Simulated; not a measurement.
LaI$_{2}$, DFT, PBEsol, all-electron LAPW, scalar-relativistic, run on 1 thread of Intel(R) Xeon(R) Platinum 8559C (Emerald Rapids) on a shared host.

The cell is COD entry 1529708, as deposited and not checked against the literature; nothing was relaxed. The listed cell was then made from it by scaling, straining or moving an atom.

Command: `dft run input.yaml --threads 1 --pin off --max-ram 4096MiB --backend cpu --events-out ev --progress --plain --runs-dir out`

```yaml
crystal:
  lattice:
    - [-1.9994607448, 1.9994607448, 7.1219955646]
    - [1.9994607448, -1.9994607448, 7.1219955646]
    - [1.9994607448, 1.9994607448, -7.1219955646]
  atoms:
    - { symbol: La, position: [0.0, 0.0, 0.0] }
    - { symbol: I, position: [0.365, 0.365, 0.0] }
    - { symbol: I, position: [0.635, 0.635, 0.0] }
kpoints:
  mp_grid: { grid: [9, 9, 9] }
  band_path:
    path:
      - [0.0, 0.0, 0.0]
      - [0.0, 0.0, 0.5]
      - [0.25, 0.25, 0.25]
      - [0.0, 0.5, 0.0]
      - [0.0, 0.0, 0.0]
      - [0.5, 0.5, -0.5]
      - [0.2697043619, 0.7302956381, -0.2697043619]
      - [-0.2697043619, 0.2697043619, 0.2697043619]
      - [0.0, 0.0, 0.0]
    npoints: 5
scf:
  occupations: { method: fermi_dirac, width: 0.02 }
hamiltonian:
  xc: pbesol
  pseudopotentials: { kind: all_electron, lapw: { basis_error: 0.001 } }
output:
  forces: true
  stress: true
  eigenvalues: true
```

Problem. How large is the problem that the program sets up?

Solution. 75 irreducible k-points, 417 plane waves at Γ, 47 bands.

Problem. About how long does it take, and how much memory does it use?

Solution. 23 s of wall time for 8 SCF iterations, with a peak of 0.57 GiB. Times on shared machines scatter by tens of per cent.
